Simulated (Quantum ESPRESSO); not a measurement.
BiO under changes of volume

One of the cells (21.630 Å³/atom); the others are scaled copies at fixed shape and fractional positions:

```xyz
2
Lattice="1.9999 1.1546 3.1223 -1.9999 1.1546 3.1223 0.0000 -2.3093 3.1223" Properties=species:S:1:pos:R:3 pbc="T T T"
Bi    0.0000    0.0000    0.0681
O     0.0000    0.0000    2.5078
```

The cell comes from a database or a generator and needn't be the stable form of this composition.

| Item | Value |
| --- | --- |
| Program | Quantum ESPRESSO 7.5 |
| Functional | r2SCAN |
| Potentials or basis | SG15 PBE 1.2 |
| Cutoff | 1197 eV |
| Density cutoff | 4789 eV |
| k mesh | 4 × 4 × 4 |
| Occupations | fermi-dirac, width 0.05 eV |
| Spin | no spin polarisation |

| volume (Å³/atom) | energy over the lowest point (meV/atom) | pressure (GPa) | largest force (eV/Å) |
| --- | --- | --- | --- |
| 20.332 | 5.83 | 3.1 | 0.018 |
| 20.765 | 0.28 | 1.0 | 0.028 |
| 21.197 | 0.00 | -0.8 | 0.038 |
| 21.630 | 4.42 | -2.5 | 0.046 |
| 22.063 | 13.03 | -3.9 | 0.055 |
| 22.495 | ? | ? | ? |
| 22.928 | 41.09 | -6.4 | 0.069 |

Problem. What does the run at 22.495 Å³/atom give?

Solution. Energy over the lowest point 25.39 meV/atom; pressure -5.2 GPa; largest force 0.062 eV/Å.

Worked out: A Birch-Murnaghan fit of order 3 (a polynomial in V^(-2/3)) to the other rows has its minimum at 21.00 Å³/atom with B0 = V·E''(V) = 89 GPa and B' = 4.5 at fixed shape and positions, which overstates the stiffness. It gives 25.37 meV/atom at 22.495 Å³/atom, against the run's 25.39, and -dE/dV = -5.2 GPa, against -5.2.

Energies are extrapolated to zero smearing.

Caveats: all runs use coarse meshes; the potentials were made for another functional, which shifts forces and pressure; an odd number of electrons without spin polarisation forces a metal; a magnetic or distorted state may lie lower.

Timing: 7 timed runs behind this (r2SCAN single point; inputs of 2 atoms) took 66 to 78 s of wall time each (median 73 s), on 2 MPI ranks of Arm Neoverse V2. Launch command: `OMP_NUM_THREADS=1 mpirun -n 2 pw.x -nk 2 -in pw.in > pw.out`. The hosts were shared with other jobs, which can slow a run.
